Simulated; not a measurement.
**Sc$_{3}$Al: moving Al off its site**

Sc$_{3}$Al, Pm-3m, a = 4.375 Å. The structure is a Materials Project entry; whether it is the stable form wasn't checked. The program: PBEsol, PAW, 420 eV, Γ-centred 12×12×12 mesh on 4 atoms, Gaussian smearing 0.15 eV; no spin polarisation.

```
Sc Al
1.0
     4.37479    0.00000    0.00000
     0.00000    4.37479    0.00000
     0.00000    0.00000    4.37479
Sc Al
3 1
Direct
  0.50000 0.00000 0.50000
  0.00000 0.50000 0.50000
  0.50000 0.50000 0.00000
  0.00000 0.00000 0.00000
```

Atom 4 (Al) moves by x along the unit vector (0.707, 0.707, 0.000), with its periodic images; all else is held. y is the free energy of the cell over the start, F the force along the path summed over the moved atoms. Symmetry makes y even in x.

| x (Å) | y (meV) | F (eV/Å) |
| --- | --- | --- |
| -0.200 | ? | ? |
| -0.100 | 22.5 | 0.45 |
| 0.000 | 0.0 | 0.00 |
| 0.050 | 5.6 | -0.22 |
| 0.075 | 12.6 | -0.34 |
| 0.125 | 35.2 | -0.57 |
| 0.150 | 50.8 | -0.68 |
| 0.175 | 69.3 | -0.80 |

Fit y = c2 x² + c4 x⁴ to the energies of the other rows, give the force constant, and predict energy and force of the missing row.

Least squares on the rows shown. y = 2242 x² + 696.6 x⁴. The force constant is 2 c2 = 4.48 eV/Å² (for all images moving together, not for a lone atom). The force −dy/dx at the missing row is 0.92 eV/Å (computed 0.92). At x = -0.200 the fit asked for gives 90.8 meV. The run gave 90.9 meV, so the fit is 0.1 meV too low, a small miss on the scale of the series.

Time and hardware: 8 of the runs behind this (PBEsol single point; inputs of 4 atoms) needed 3.4 to 48 s of wall time each (median 39 s), on 1 to 2 threads of Arm Neoverse V2 or Intel Xeon at 2.7 GHz. Launch command of the longest: `dft run input.yaml --threads 1 --pin off --max-ram 2560MiB --backend cpu --events-out ev --progress --plain --runs-dir out`. The hosts were shared with other jobs. The program was a development build.
